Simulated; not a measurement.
# NaTiS2: response to strain

Aim: deform NaTiS2 (equal xx and yy strain of -1 %) and compute stress, forces and field gradients with LAPW, PAW and all-electron datasets made for the crystal.

Program: an electronic-structure code. Level of theory: DFT LDA, scalar-relativistic. These are calculated values, not measurements.

**1. The system as given**

Symmetry: R-3m, No. 166, trigonal system. The conventional cell has a = 3.469 Å, b = 3.469 Å, c = 20.580 Å, α = 90.00°, β = 90.00°, γ = 120.00°. Around Na (site symmetry -3m) lie 6 S at 2.98 Å. Ti (site symmetry -3m) is surrounded by 6 S at 2.35 Å. Around S (site symmetry 3m) lie 3 Ti at 2.35 Å and 3 Na at 2.98 Å.

As a file:

```cif
data_structure
_symmetry_space_group_name_H-M 'R-3m:H'
_symmetry_Int_Tables_number 166
_cell_length_a 3.4690
_cell_length_b 3.4690
_cell_length_c 20.5800
_cell_angle_alpha 90.000
_cell_angle_beta 90.000
_cell_angle_gamma 120.000
_cell_volume 214.48
loop_
_atom_site_label
_atom_site_type_symbol
_atom_site_symmetry_multiplicity
_atom_site_Wyckoff_symbol
_atom_site_fract_x
_atom_site_fract_y
_atom_site_fract_z
_atom_site_occupancy
Na1 Na 3 b 0.33333 0.66667 0.16667 1
Ti1 Ti 3 a 0.00000 0.00000 0.00000 1
S1 S 6 c 0.00000 0.00000 0.27400 1
```

The file gives the conventional cell by its symmetry; the runs use the cell typed in the input.

Atoms are numbered in the order of the input: Na1, Ti2, S3, S4.

**2. The deformed structure**

Space group R-3m before, R-3m after.

**3. Full-potential LAPW**

input.yaml

```yaml
crystal:
  lattice:
    - [1.7171545444, 0.9913996384, 6.86]
    - [-1.7171545444, 0.9913996384, 6.86]
    - [0.0, -1.9827992769, 6.86]
  atoms:
    - { symbol: Na, position: [0.5, 0.5, 0.5] }
    - { symbol: Ti, position: [0.0, 0.0, 0.0] }
    - { symbol: S, position: [0.274, 0.274, 0.274] }
    - { symbol: S, position: [0.726, 0.726, 0.726] }
kpoints:
  mp_grid: { grid: [11, 11, 11] }
  band_path:
    path:
      - [0.0, 0.0, 0.0]
      - [0.5, 0.5, 0.5]
      - [0.8194095255, 0.1805904745, 0.5]
      - [0.5, -0.1805904745, 0.1805904745]
      - [0.5, 0.0, 0.0]
      - [0.0, 0.0, 0.0]
      - [0.3402952373, -0.3402952373, 0.0]
      - [0.6597047627, 0.0, 0.3402952373]
      - [0.5, 0.0, 0.5]
    npoints: 5
scf:
  occupations: { method: fermi_dirac, width: 0.08 }
hamiltonian:
  xc: lda
  pseudopotentials: { kind: all_electron, lapw: { basis_error: 0.001 } }
output:
  forces: true
  stress: true
  eigenvalues: true
```

The run is started by

```sh
$ dft run input.yaml --threads 1 --pin off --max-ram 4096MiB --backend cpu --events-out ev --progress --plain --runs-dir out
```

The program printed:

```text
LAPW: plane waves up to 8.486 Å⁻¹, error target 1.0e-3 eV per atom; small_component_spin mean_spin; Na in spheres of 1.279 Å, 9 of its electrons in bands, Dirac shells []; S in spheres of 1.050 Å, 14 of its electrons in bands, Dirac shells []; Ti in spheres of 1.279 Å, 12 of its electrons in bands, Dirac shells []
Engine: dft
Pseudopotentials: kind: all_electron
Pseudopotential: Na, LAPW, valence charge 9, Koelling and Harmon's equation, gaussian nucleus
Pseudopotential: Ti, LAPW, valence charge 12, Koelling and Harmon's equation, gaussian nucleus
Pseudopotential: S, LAPW, valence charge 14, Koelling and Harmon's equation, gaussian nucleus
Functional definition: SPW92
  exchange = slater_x
  correlation = pw_c
Crystal: 4 atoms, lattice volume = 70.070 Å³
Basis set: ecut = 274.3660052003428 eV, 733 PW (Γ), FFT grids on a1−a3, a2−a3, a3, exchange–correlation at level 2
Bands: 30, of which v1, the nominal top of the filled ones, is band 25 counted from 1 (24 counted from 0)
Symmetry: 12 space group operations
Space group: R-3m (ITA 166), of the structure as read, at distance tolerance 4.1e-5 Å
k-points: 146 of 1331
Non-local potential: Na, projectors of the file, none
Non-local potential: Ti, projectors of the file, none
Non-local potential: S, projectors of the file, none
Initial density: superposition of atomic densities (chi_scale 0.1, normalization cell, long waves kept (reshape's long-wave potential 0.36 eV rms))
Initial wavefunctions: plane waves of lowest kinetic energy (no species holds an atomic orbital)
Functional: x = slater, c = lda
iter 1 solved again at ethr=6.00e-3 eV; its pass at ethr=1.00e-1 eV (dr2=2.94e0 eV) is discarded
SCF iter   1: F=—  HF=-49251.035065 eV  |F-HF|=—  |Δ(HF+E_count)|=         —  Δρ=3.96e-2  dr2=2.94e0  ethr=6.00e-3  ⟨swp⟩=2.0  Hψ=31366  notcnv=0
preconditioner: auto → Kerker (q_TF=auto, 2.570 Å⁻¹)  [metal: Δε(μ)=0.004 eV  Ē_g=8.907 eV  σ=0.080 eV  W_gap=0.01  n_scr=22 (ndim 8)  ℏωp=18.3 eV  f_vac=0.000  D(μ)=2.88/eV (n_scr^D=28)]
SCF iter   2: F=—  HF=-49250.616313 eV  |F-HF|=—  |Δ(HF+E_count)|=   4.19e-1  Δρ=2.39e-2  dr2=2.40e0  ethr=6.00e-3  ⟨swp⟩=2.0  Hψ=12995  notcnv=0
SCF iter   3: F=—  HF=-49250.381227 eV  |F-HF|=—  |Δ(HF+E_count)|=   2.35e-1  Δρ=1.89e-2  dr2=1.12e0  ethr=4.90e-3  ⟨swp⟩=2.0  Hψ=12101  notcnv=0
SCF iter   4: F=—  HF=-49250.120215 eV  |F-HF|=—  |Δ(HF+E_count)|=   2.61e-1  Δρ=8.10e-3  dr2=3.84e-1  ethr=2.29e-3  ⟨swp⟩=2.7  Hψ=13098  notcnv=0
iter 5 solved again at ethr=4.37e-5 eV; its pass at ethr=7.83e-4 eV (dr2=2.14e-2 eV) is discarded
SCF iter   5: F=—  HF=-49250.026590 eV  |F-HF|=—  |Δ(HF+E_count)|=   9.36e-2  Δρ=3.79e-3  dr2=2.13e-2  ethr=4.37e-5  ⟨swp⟩=2.0  Hψ=22353  notcnv=0
SCF iter   6: F=—  HF=-49250.021980 eV  |F-HF|=—  |Δ(HF+E_count)|=         —  Δρ=1.46e-3  dr2=7.15e-3  ethr=4.36e-5  ⟨swp⟩=2.0  Hψ=12340  notcnv=0
the basis was enlarged: its passes take 36.7 KiB over the memory plan, 1 of 1 planned eigensolver slots
SCF iter   7: F=—  HF=-49250.019020 eV  |F-HF|=—  |Δ(HF+E_count)|=   2.96e-3  Δρ=7.12e-4  dr2=1.08e-3  ethr=1.46e-5  ⟨swp⟩=2.0  Hψ=12340  notcnv=0
SCF iter   8: F=—  HF=-49250.018825 eV  |F-HF|=—  |Δ(HF+E_count)|=   1.95e-4  Δρ=2.50e-4  dr2=9.15e-5  ethr=2.20e-6  ⟨swp⟩=2.7  Hψ=12573  notcnv=0
SCF iter   9: F=—  HF=-49250.018810 eV  |F-HF|=—  |Δ(HF+E_count)|=   1.43e-5  Δρ=1.04e-4  dr2=1.19e-5  ethr=1.87e-7  ⟨swp⟩=2.1  Hψ=12348  notcnv=0
SCF iter  10: F=—  HF=-49250.018812 eV  |F-HF|=—  |Δ(HF+E_count)|=   1.62e-6  Δρ=3.17e-5  dr2=1.40e-6  ethr=2.43e-8  ⟨swp⟩=2.2  Hψ=12392  notcnv=0
SCF iter  11: F=-49250.018812 eV  HF=-49250.018812 eV  |F-HF|=7.81e-9  |Δ(HF+E_count)|=   3.79e-7  Δρ=8.26e-6  dr2=6.94e-8  ethr=2.86e-9  ⟨swp⟩=2.9  Hψ=12678  notcnv=0
SCF 1 converged in 11 iterations: F = -49250.018812 eV  dr2 = 6.94e-8
NSCF: frozen V_eff on 41 k-points
SCF converged after 11 iterations
Free energy (F): -49250.018812 eV
Harris-Foulkes:  -49250.018812 eV  (|F-HF|=7.81e-9)
Internal energy: -49249.961626 eV  (E = F + TS)
E sigma→0 (E₀):  -49249.990219 eV
Entropy (-TS):   -0.057186 eV (-14.296 meV/atom)
Fermi energy:    9.546713 eV
--- Per-component energies (eV) ---
  E_band       = -2836.527353
  E_kinetic    = 49544.740602
  E_xc         = -2803.075919
  E_electrostatic = -95991.626309  (all electrons and nuclei)
  E_smearing   = -0.057186  (= −TS)
  E_closure    = 0.000000  (closes the sum)
  E_atoms      = -49226.531900  (free atoms, spherical and without spin; not in F)
  Σ components = -49250.018812   (vs F -49250.018812, Δ=0.00e0)
  Basis errors (estimates in eV, not in F): energy 3.2e-4 per atom: plane waves 2.8e-4 (1.6e-4 summed), levels above the bands 2.6e-24, relativity 3.9e-9, radial functions 3.1e-5, core shells 8.9e-7; eigenvalues (radial functions only) 2.5e-6; not estimated: angular momenta, meshes, grids; target (lapw.basis_error) 1.0e-3; muffin-tin radii Na 1.279 Å, S 1.050 Å, Ti 1.279 Å
--- Forces (eV/Å), atoms counted from 1 ---
  atom   1  Na    -0.00000000     0.00000000     0.00000000
  atom   2  Ti    -0.00000000    -0.00000000    -0.00000000
  atom   3  S      0.00000000     0.00000000    -3.07165822
  atom   4  S     -0.00000000    -0.00000000     3.07165822
  max |Σ_I F_I| component: 4.44e-16 eV/Å
--- Stress (GPa, compression-positive) ---
        7.880066       0.000000      -0.000000
        0.000000       7.880066      -0.000000
       -0.000000      -0.000000       8.281233
  P = ⅓ Tr σ = 8.0138 GPa (80.138 kbar)
--- Band table (eV; the first three rows and the last of 146) ---
  k-point 0: bands = ["-195.4002", "-195.4002", "-141.0883", "-141.0883", "-141.0824", "-141.0824", "-141.0824", "-141.0824", "-47.4148", "-42.9855", "-24.0557", "-24.0557", "-23.9654", "-15.4737", "-15.4737", "-15.4652", "-5.5744", "-3.7069", "2.9153", "5.0513", "5.0513", "7.0608", "8.2909", "8.2909", "9.4031", "9.4031", "9.5251", "11.9140", "13.0686", "13.0686"]
  k-point 1: bands = ["-195.4002", "-195.4002", "-141.0883", "-141.0883", "-141.0824", "-141.0824", "-141.0824", "-141.0824", "-47.4137", "-42.9851", "-24.0690", "-24.0586", "-23.9628", "-15.4792", "-15.4750", "-15.4641", "-5.4681", "-3.6963", "3.0383", "4.7667", "5.1036", "7.3173", "7.5579", "7.9176", "9.5298", "9.6913", "9.7759", "12.0951", "12.5213", "12.9373"]
  k-point 2: bands = ["-195.4002", "-195.4002", "-141.0883", "-141.0883", "-141.0824", "-141.0824", "-141.0824", "-141.0824", "-47.4107", "-42.9842", "-24.1046", "-24.0663", "-23.9558", "-15.4938", "-15.4783", "-15.4612", "-5.1671", "-3.6689", "3.3830", "4.2698", "5.2403", "6.2726", "7.3497", "7.6138", "9.4797", "10.0786", "10.2886", "11.7512", "12.6537", "12.7367"]
  k-point 145: bands = ["-195.4002", "-195.4002", "-141.0883", "-141.0883", "-141.0824", "-141.0824", "-141.0824", "-141.0824", "-47.4137", "-42.9851", "-24.0690", "-24.0586", "-23.9628", "-15.4792", "-15.4750", "-15.4644", "-5.4213", "-3.7911", "3.5965", "4.6028", "5.1092", "6.2258", "7.5419", "7.8983", "9.5466", "9.7715", "10.7565", "11.9592", "12.7119", "12.9919"]
```

Run time: 100 s. Hardware: 1 thread of Arm Neoverse V2, shared host; peak memory 0.93 GiB.

Read from it: pressure 8.01 GPa; no gap; largest force 3.072 eV/Å.

**4. Frozen-core PAW**

input.yaml

```yaml
crystal:
  lattice:
    - [1.7171545444, 0.9913996384, 6.86]
    - [-1.7171545444, 0.9913996384, 6.86]
    - [0.0, -1.9827992769, 6.86]
  atoms:
    - { symbol: Na, position: [0.5, 0.5, 0.5] }
    - { symbol: Ti, position: [0.0, 0.0, 0.0] }
    - { symbol: S, position: [0.274, 0.274, 0.274] }
    - { symbol: S, position: [0.726, 0.726, 0.726] }
kpoints:
  mp_grid: { grid: [11, 11, 11] }
scf:
  occupations: { method: fermi_dirac, width: 0.08 }
hamiltonian:
  xc: lda
  pseudopotentials: { kind: paw }
output:
  forces: true
  stress: true
  eigenvalues: true
  efg: { contact_densities: true }
```

The run is started by

```sh
$ dft run input.yaml --threads 1 --pin off --max-ram 4096MiB --backend cpu --events-out ev --progress --plain --runs-dir out
```

The program printed:

```text
basis.fft_grid_basis auto: the FFT boxes are laid along the combinations [[1, 0, -1], [0, 1, -1], [0, 0, 1]] of the cell's own vectors, 3.434, 3.434 and 7.141 Å long. The dense box has 24×24×48 points. Along the cell's own vectors, as sized, it would have 48×48×48, 4.00 times as many. Of the 12 symmetry operations that the crystal satisfies within crystal.symmetry.tolerance (time reversal apart; of a slab, those that keep its plane) the dense box along the cell's own vectors carries 12, and the one as laid loses 8 of those. basis.fft_grid_basis: typed keeps the cell's own vectors: state it where this run's energies or levels are differenced outside the engine with another run's, or held beside a run that keeps those vectors.
Engine: dft
Pseudopotentials: kind: paw
Pseudopotential: Na, paw, valence charge 9, recommended cutoff 420 eV (normal)
Pseudopotential: Ti, paw, valence charge 12, recommended cutoff 420 eV (normal)
Pseudopotential: S, paw, valence charge 6, recommended cutoff 420 eV (normal)
Functional definition: SPW92
  exchange = slater_x
  correlation = pw_c
Crystal: 4 atoms, lattice volume = 70.070 Å³
Basis set: ecut = 420 eV, 1379 PW (Γ), FFT grids on a1−a3, a2−a3, a3
Bands: 21, of which v1, the nominal top of the filled ones, is band 17 counted from 1 (16 counted from 0)
Symmetry: 12 space group operations
Space group: R-3m (ITA 166), of the structure as read, at distance tolerance 4.1e-5 Å
k-points: 146 of 1331
Non-local potential: Na, projectors of the file, l = 0: 3, l = 1: 2, l = 2: 1
Non-local potential: Ti, projectors of the file, l = 0: 3, l = 1: 2, l = 2: 3, l = 3: 1
Non-local potential: S, projectors of the file, l = 0: 2, l = 1: 2, l = 2: 2
PAW form: soft (Blöchl's): semilocal exchange-correlation on the pseudo side does not see the compensation charge
PAW frozen core: Na, regenerated for the run's functional, and the local potential with it (the file was generated under x = pbe(κ = 0.804, μ = 0.2195149727645171), c = pbe(β = 0.06672455060314922))
PAW frozen core: Ti, regenerated for the run's functional, and the local potential with it (the file was generated under x = pbe(κ = 0.804, μ = 0.2195149727645171), c = pbe(β = 0.06672455060314922))
PAW frozen core: S, regenerated for the run's functional, and the local potential with it (the file was generated under x = pbe(κ = 0.804, μ = 0.2195149727645171), c = pbe(β = 0.06672455060314922))
PAW one-centre angular grid: Na, 110 points (default); XC on 64 Gauss nodes
PAW one-centre angular grid: Ti, 590 points (default); XC on 64 Gauss nodes
PAW one-centre angular grid: S, 110 points (default); XC on 64 Gauss nodes
Initial density: superposition of atomic densities (neutral atoms: chi_scale 0, normalization atom), corrected by the library's trained network
Initial wavefunctions: pseudopotential atomic-orbital guess
Functional: x = slater, c = lda
SCF iter   1: F=—  HF=-5661.167638 eV  |F-HF|=—  |Δ(HF+E_count)|=         —  Δρ=7.00e-3  dr2=3.38e-2  ethr=1.77e-3  ⟨swp⟩=5.3  Hψ=15006  notcnv=0
preconditioner: auto → LDOS  [metal: Δε(μ)=0.001 eV  Ē_g=7.856 eV  σ=0.080 eV  W_gap=0.00  n_scr=16 (ndim 8)  ℏωp=18.3 eV  f_vac=0.025  D(μ)=2.75/eV (n_scr^D=28)  β→1.0]
SCF iter   2: F=—  HF=-5661.158477 eV  |F-HF|=—  |Δ(HF+E_count)|=   9.16e-3  Δρ=3.65e-3  dr2=5.19e-3  ethr=1.02e-4  ⟨swp⟩=2.0  Hψ=7112  notcnv=0
SCF iter   3: F=—  HF=-5661.155583 eV  |F-HF|=—  |Δ(HF+E_count)|=   2.89e-3  Δρ=1.06e-3  dr2=6.02e-4  ethr=1.57e-5  ⟨swp⟩=2.0  Hψ=5320  notcnv=0
SCF iter   4: F=—  HF=-5661.155323 eV  |F-HF|=—  |Δ(HF+E_count)|=   2.61e-4  Δρ=2.19e-4  dr2=3.35e-5  ethr=1.83e-6  ⟨swp⟩=2.0  Hψ=5357  notcnv=0
SCF iter   5: F=—  HF=-5661.155315 eV  |F-HF|=—  |Δ(HF+E_count)|=   7.96e-6  Δρ=7.39e-5  dr2=4.49e-6  ethr=1.01e-7  ⟨swp⟩=2.0  Hψ=5337  notcnv=0
SCF iter   6: F=—  HF=-5661.155314 eV  |F-HF|=—  |Δ(HF+E_count)|=   9.09e-7  Δρ=1.83e-5  dr2=4.24e-7  ethr=1.36e-8  ⟨swp⟩=2.0  Hψ=4073  notcnv=0
SCF iter   7: F=-5661.155314 eV  HF=-5661.155314 eV  |F-HF|=2.11e-8  |Δ(HF+E_count)|=   6.38e-8  Δρ=5.81e-6  dr2=3.28e-8  ethr=3.03e-10  ⟨swp⟩=4.8  Hψ=11840  notcnv=0
SCF 1 converged in 7 iterations: F = -5661.155314 eV  dr2 = 3.28e-8
SCF converged after 7 iterations
Free energy (F): -5661.155314 eV
Harris-Foulkes:  -5661.155314 eV  (|F-HF|=2.11e-8)
Internal energy: -5661.098101 eV  (E = F + TS)
E sigma→0 (E₀):  -5661.126707 eV
Entropy (-TS):   -0.057213 eV (-14.303 meV/atom)
Fermi energy:    9.033610 eV
--- Per-component energies (eV) ---
  E_band       = -378.921466
  E_kinetic    = 619.054901
  E_local      = -2698.237447  (includes V_loc(G=0)·N_el)
  E_nonlocal   = 186.777686
  E_hartree    = 1045.177048
  E_xc         = -332.594420
  E_vxc        = -353.591861  (∫ρ·V_xc dr)
  E_paw        = -2381.668519  (= ΣΔE_a)
  E_vpaw       = -223.271501  (= ΣTr[D̂ρ^β])
  E_aug_tail   = 0.000066  (compensation charges beyond the density's cutoff)
  E_ewald      = -2100.380651
  E_core_change = 0.773235  (= ΣΔE_core)
  E_smearing   = -0.057213  (= −TS)
  E_closure    = -0.000000  (closes the sum)
  Σ components = -5661.155314   (vs F -5661.155314, Δ=0.00e0)
--- Forces (eV/Å), atoms counted from 1 ---
  atom   1  Na    -0.00000000     0.00000000     0.00000000
  atom   2  Ti    -0.00000000    -0.00000000    -0.00000000
  atom   3  S     -0.00000000     0.00000000    -3.06651350
  atom   4  S      0.00000000    -0.00000000     3.06651350
  max |Σ_I F_I| component: 4.44e-16 eV/Å
--- Stress (GPa, compression-positive) ---
        7.841714       0.000000       0.000000
        0.000000       7.841714      -0.000000
        0.000000      -0.000000       8.252470
  P = ⅓ Tr σ = 7.9786 GPa (79.786 kbar)
--- PAW observables at the nuclei: V_zz in 10²¹ V/m², potentials from the cell's mean, atoms counted from 1 ---
  atom   1  Na V_zz =    -0.705611   η = 0.0000   by run symmetry: allowed
            electrostatic potential = -978.825000 V   contact ρ = 5837.083276 e/Å³
  atom   2  Ti V_zz =    -1.875064   η = 0.0000   by run symmetry: allowed
            electrostatic potential = -2526.527150 V   contact ρ = 56419.643429 e/Å³
  atom   3  S  V_zz =    +0.559950   η = 0.0000   by run symmetry: allowed
            electrostatic potential = -1634.563558 V   contact ρ = 19601.881332 e/Å³
  atom   4  S  V_zz =    +0.559950   η = 0.0000   by run symmetry: allowed
            electrostatic potential = -1634.563558 V   contact ρ = 19601.881332 e/Å³
--- Band table (eV; the first three rows and the last of 146) ---
  k-point 0: bands = ["-47.9375", "-43.4978", "-24.5754", "-24.5754", "-24.4818", "-15.9928", "-15.9928", "-15.9825", "-6.0891", "-4.2199", "2.4033", "4.5390", "4.5390", "6.5481", "7.7790", "7.7790", "8.8897", "8.8897", "9.0121", "11.4015", "12.5545"]
  k-point 1: bands = ["-47.9364", "-43.4974", "-24.5887", "-24.5783", "-24.4792", "-15.9982", "-15.9940", "-15.9814", "-5.9828", "-4.2092", "2.5262", "4.2542", "4.5912", "6.8046", "7.0459", "7.4054", "9.0167", "9.1782", "9.2625", "11.5824", "12.0075"]
  k-point 2: bands = ["-47.9333", "-43.4965", "-24.6242", "-24.5860", "-24.4722", "-16.0128", "-15.9974", "-15.9785", "-5.6816", "-4.1817", "2.8710", "3.7572", "4.7279", "5.7605", "6.8374", "7.1013", "8.9666", "9.5655", "9.7748", "11.2373", "12.1407"]
  k-point 145: bands = ["-47.9364", "-43.4974", "-24.5887", "-24.5783", "-24.4792", "-15.9982", "-15.9940", "-15.9817", "-5.9360", "-4.3040", "3.0848", "4.0902", "4.5968", "5.7128", "7.0298", "7.3862", "9.0334", "9.2581", "10.2436", "11.4461", "12.1975"]
```

Wall time 11 s (1 thread of Arm Neoverse V2, shared host); peak memory 0.48 GiB.

Result: pressure 7.98 GPa; no gap; largest force 3.067 eV/Å; Vzz Na1 -0.71 (η = 0.00), Ti2 -1.88 (η = 0.00), S3 0.56 (η = 0.00) (10²¹ V/m²).

(Continued in part 2 of 2.)
